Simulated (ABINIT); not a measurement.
Runs of ABINIT 10.8.3 (patched build) on TaN. It takes space group Fm-3m (No. 225, cubic). The conventional cell has a = 4.423 Å, b = 4.423 Å, c = 4.423 Å, α = 90.00°, β = 90.00°, γ = 90.00°. Around Ta (site symmetry m-3m) lie 6 N at 2.21 Å. Around N (site symmetry m-3m) lie 6 Ta at 2.21 Å. The cell comes from a database or a generator and needn't be the stable form of this composition.

```tsv
level	gap on the mesh (eV)	pressure (GPa)
RPBE	none	(a)
r2SCAN	none	-3.9
PW91	none	(b)
AM05	none	-12.3
BLYP	none	10.0
```

Alike in all rows: task single point; potentials or basis JTH PAW PBE v2.0; no spin polarisation; cell as given; k mesh 10 × 10 × 10; cutoff (eV) 844; smearing fermi-dirac 0.05 eV.

Task: Estimate the missing entries.

Result: (a) 2.9; (b) -1.5.

Caveats: the PAW data sets were made with another functional, which shifts forces and pressure a little.

A k mesh can miss the band edges, and the runs leave out spin-orbit coupling on Ta.

A gap of «none» marks a metal or a gap under the smearing width.

Wall times with 2 atoms in the input: AM05 single point, 35 s; RPBE single point, 37 s; BLYP single point, 38 s; PW91 single point, 39 s; r2SCAN single point, 2.4 min. They ran on one thread of Arm Neoverse V2. Launch command: `abinit run.abi > log 2>&1`. This isn't a like-for-like benchmark. The hosts were shared, so the times are rough.
